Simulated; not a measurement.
Least gaps of 7 solids at two levels of theory, each on its r2SCAN cell, computed with a plane-wave code; one solid is withheld. Hybrids mostly run on coarser meshes. The set is drawn from solids with one anion, without Pb, Bi, Tl or Hg, whose band edges agree at both levels. (Simulation; spin polarisation is off.)

```tsv
solid	PBE (eV)	HSE06 (eV)	edges, PBE
SrTiO3 (Pm-3m)	1.88	3.32	R → Γ
TiAl2O5 (Cmcm)	3.07	4.75	Γ → Y
CaO (Fm-3m)	3.65	5.31	Γ → X
MgO (rocksalt)	4.80	6.54	Γ
SiO2 (P3_221)	5.95	7.78	K → Γ
Al2O3 (corundum)	6.24	8.11	Γ
```

(1) Fit a straight line y = a x + b, with x the PBE gap and y the HSE06 gap.

(2) TiO2 (P4_2/mnm) has a PBE gap of 1.89 eV. Predict its HSE06 gap.

(3) Is the correction a rigid shift, or does it grow with the gap?

Answers

(1) n = 6, Σx = 25.590, Σy = 35.810, Σx² = 123.662, Σxy = 168.495. Then a = (nΣxy − ΣxΣy)/(nΣx² − (Σx)²) = 1.086 and b = (Σy − aΣx)/n = +1.338 eV. The standard error of a is 0.013, and the residuals are SrTiO3 -0.06, TiAl2O5 +0.08, CaO +0.01, MgO -0.01, SiO2 -0.02, Al2O3 0.00 eV.

(2) 1.086 × 1.89 + (1.338) = 3.39 eV; the run gives 3.38 eV. The miss, -0.01 eV, is within the scatter of the fitted rows (largest residual 0.08 eV).

(3) The slope, 1.086 ± 0.013, differs from one by more than twice its error, so the correction grows with the gap; a rigid shift would be +1.70 eV. The row-by-row corrections run from +1.44 to +1.87 eV.

The meshes of the hybrids are coarse, so their gaps aren't converged to the digits shown.

Time and hardware: 29 of the runs behind this (inputs of 2 to 16 atoms) took 0.45 s to 2.1 min of wall time each (median 13 s), on 2 to 4 threads of various AMD EPYC, Arm Neoverse and Intel Xeon processors (where recorded), plus one NVIDIA H100 GPU for 4 of the runs. Some hosts were shared, so the times are rough. The program was a development build.
